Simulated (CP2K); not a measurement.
Runs of CP2K 2026.2 on SiO2. The structure is tetragonal, space group I-42d (No. 122). The conventional cell has a = 4.955 Å, b = 4.955 Å, c = 7.311 Å, α = 90.00°, β = 90.00°, γ = 90.00°. Si (site symmetry -4) has 4 O at 1.61 Å as nearest neighbours. O (site symmetry 2) has 2 Si at 1.61 Å as nearest neighbours. The cell comes from a database or a generator and needn't be the stable form of this composition.

```csv
level,gap on the mesh (eV),pressure (GPa),largest force (eV/Å)
SCAN,7.17,(b),0.18
RPBE,6.79,5.3,0.32
BLYP,6.73,5.3,(a)
PBEsol,6.59,4.1,0.32
LDA,(c),3.6,0.33
```

Alike in all rows: task single point; potentials or basis POTENTIAL_UZH Si GTH-PBE-q4, O GTH-PBE-q6; DZVP-MOLOPT-PBE-GTH basis; no spin polarisation; cell as given; k mesh 8 × 8 × 8; smearing fermi-dirac 0.05 eV.

Question: Estimate the missing entries.

Answer: (a) 0.35; (b) 0.8; (c) 6.44.

Caveats: the potentials were made for another functional, which shifts forces and pressure; the basis of atomic orbitals isn't converged, which shifts pressures, moduli and gaps.

A k mesh can miss the band edges.

Runs at the PBE level aren't shown here.

Wall-clock times with 6 atoms in the input: LDA single point, 23 s; BLYP single point, 24 s; PBEsol single point, 27 s; RPBE single point, 27 s; SCAN single point, 49 s. They ran on 2 MPI ranks of Arm Neoverse V2. The times give a sense of scale, and aren't a controlled comparison. The hosts were shared with other jobs, which can slow a run.
